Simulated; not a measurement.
Sensitivity of the gradients in KMgH3 to the input

Cell: a structure deposited in the COD, whose atoms a relaxation with PBE at fixed cell left in place.

```
K Mg H
1.0
     4.02500    0.00000    0.00000
     0.00000    4.02500    0.00000
     0.00000    0.00000    4.02500
K Mg H
1 1 3
Direct
  0.00000 0.00000 0.00000
  0.50000 0.50000 0.50000
  0.00000 0.50000 0.50000
  0.50000 0.00000 0.50000
  0.50000 0.50000 0.00000
```

Sites (sets of like atoms) are named by element and the number of their first atom in this list.

Reference run. Computed with an electronic-structure code: DFT, PBE, plane waves and PAW, scalar-relativistic, 420 eV cutoff, Γ-centred 7×7×7 k-points, Fermi–Dirac smearing 0.02 eV.

Problem. The input is changed as follows: `crystal.lattice`: [[4.025, 0.0, 0.0], [0.0, 4.025, 0.0], [0.0, 0.0, 4.025]] → [[2.8175, 0.0, 0.0], [0.0, 2.8175, 0.0], [0.0, 0.0, 2.8175]]; `scf.max_iter`: not typed → 100. What happens to V_zz (10²¹ V/m²) and η?

Solution. 

| site | atom | V_zz reference | η reference | V_zz changed | η changed |
| --- | --- | --- | --- | --- | --- |
| H | 3 | 0.50 | 0.00 | 2.87 | 0.00 |

The largest change of V_zz is on H, from 0.50 to 2.87. Sites without a gradient aren't listed. Its pressure is 260 GPa, against 0 GPa in the reference run. The changed input holds a lattice far too small, so its numbers aren't properties of the crystal.

Of two timed runs behind this (inputs of 5 atoms), the shorter took 2.1 s of wall time and the longer 3.1 s, on one thread of Arm Neoverse V1. Launch command: `dft run input.yaml --threads 1 --pin off --max-ram 2560MiB --backend cpu --events-out ev --progress --plain --runs-dir out`. The hosts were shared, and the program was a development build.
